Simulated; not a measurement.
Computed with an electronic-structure code, DFT PBE, scalar-relativistic, plane waves, PAW. Settings: cutoff 420 eV, Γ-centred meshes spaced at most about 0.3 Å⁻¹, and about 0.25 Å⁻¹ or finer for metals (2π included), Gaussian smearing. No spin polarisation.

These are static total energies at zero pressure.

Compare these two cells of TlGaTe₂, each relaxed at this level.

A.

```
CELL_PARAMETERS angstrom
4.38706 0.00000 0.00000
0.00000 4.38706 0.00000
0.00000 0.00000 6.22563
ATOMIC_POSITIONS crystal
Tl 0.50000 0.50000 0.00000
Ga 0.00000 0.00000 0.50000
Te 0.00000 0.00000 0.00000
Te 0.50000 0.50000 0.50000
```

B.

```
CELL_PARAMETERS angstrom
-4.32076 4.32076 3.46755
4.32076 -4.32076 3.46755
4.32076 4.32076 -3.46755
ATOMIC_POSITIONS crystal
Tl 0.25000 0.25000 0.00000
Tl 0.75000 0.75000 0.00000
Ga 0.75000 0.25000 0.50000
Ga 0.25000 0.75000 0.50000
Te 0.66784 0.16784 0.83567
Te 0.16784 0.33216 0.50000
Te 0.83216 0.66784 0.50000
Te 0.33216 0.83216 0.16433
```

Task: Which form is favoured at zero pressure, and by what margin per atom?

Result: B is lower, by 237 meV/atom. A has Tl and Ga ordered on rock salt sites, space group P4/mmm (No. 123), 30.0 Å³/atom and no gap on its mesh; B has space group I4/mcm (No. 140), 32.4 Å³/atom and a gap of 0.53 eV. Counting Te atoms around Ga and Tl (those within 1.25 times the shortest such distance or 1.15 times the sum of covalent radii; the shortest distance is added where it is long for a bond), A has Tl 6, Ga 6 from 3.1 Å and B has Tl 8 from 3.7 Å, Ga 4. The lower one is the more open, so pressure narrows the difference. Origin: A, invented; B, reached from a Materials Project cell.

These runs have no spin–orbit coupling, which can matter for Te and Tl. Kohn–Sham gaps at this level usually fall short of measured ones. The missing spin–orbit coupling can work the other way here. Cells relaxed within their symmetry can be saddle points.
